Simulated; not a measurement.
# HgTe: a single-point run

Aim: a sound single-point run of HgTe. The structure is shown as the input types it.

Computed with an electronic-structure code (DFT, PBEsol, all-electron LAPW, scalar-relativistic, unless a step's input says otherwise).

## 1. The starting structure

It takes space group F-43m (No. 216, cubic). The conventional cell has a = 6.447 Å, b = 6.447 Å, c = 6.447 Å, α = 90.00°, β = 90.00°, γ = 90.00°. Around Hg (site symmetry -43m) lie 4 Te at 2.79 Å. Te (site symmetry -43m) has 4 Hg at 2.79 Å as nearest neighbours.

Coordinates:

```
CELL_PARAMETERS angstrom
0.00000 3.22350 3.22350
3.22350 0.00000 3.22350
3.22350 3.22350 0.00000
ATOMIC_POSITIONS crystal
Hg 0.00000 0.00000 0.00000
Te 0.75000 0.75000 0.75000
```

## 2. Input and run

File input.yaml:

```yaml
crystal:
  lattice:
    - [0.0, 3.2235, 3.2235]
    - [3.2235, 0.0, 3.2235]
    - [3.2235, 3.2235, 0.0]
  atoms:
    - { symbol: Hg, position: [0.0, 0.0, 0.0] }
    - { symbol: Te, position: [0.75, 0.75, 0.75] }
kpoints:
  mp_grid: { grid: [9, 9, 9] }
  band_path:
    path:
      - [0.0, 0.0, 0.0]
      - [-0.5, -0.5, 0.0]
      - [-0.375, -0.375, 0.25]
      - [-0.375, 0.0, 0.375]
      - [0.0, 0.0, 0.0]
      - [0.0, 0.0, 0.5]
      - [-0.5, -0.25, 0.25]
      - [-0.5, -0.5, 0.0]
    npoints: 5
scf:
  occupations: { method: fermi_dirac, width: 2.0 }
  max_iter: 80
hamiltonian:
  xc: pbesol
  pseudopotentials: { kind: all_electron, lapw: { basis_error: 0.0005 } }
output:
  forces: true
  stress: true
  eigenvalues: true
```

Command:

```bash
> dft run input.yaml --threads 1 --pin off --max-ram 2048MiB --backend cpu --events-out ev --progress --plain --runs-dir out
```

Q: Will this input give a usable result? If not, why, and what should change?

The program finished normally. Convergence says nothing about whether the input makes sense.

In the input, scf.occupations.width is 2.0. The width is far wider than usual, so occupations near the Fermi level are blurred and the entropy term grows. A Fermi-Dirac width of 2 eV is an electron temperature of 23200 K.

Run again and compare: set scf.occupations.width to 0.05.

Timing: of two timed runs behind this (inputs of 2 atoms), the shorter took 48 s of wall time and the longer 2 min, on one thread of Arm Neoverse V2. The hosts were shared with other jobs. The program was a development build.
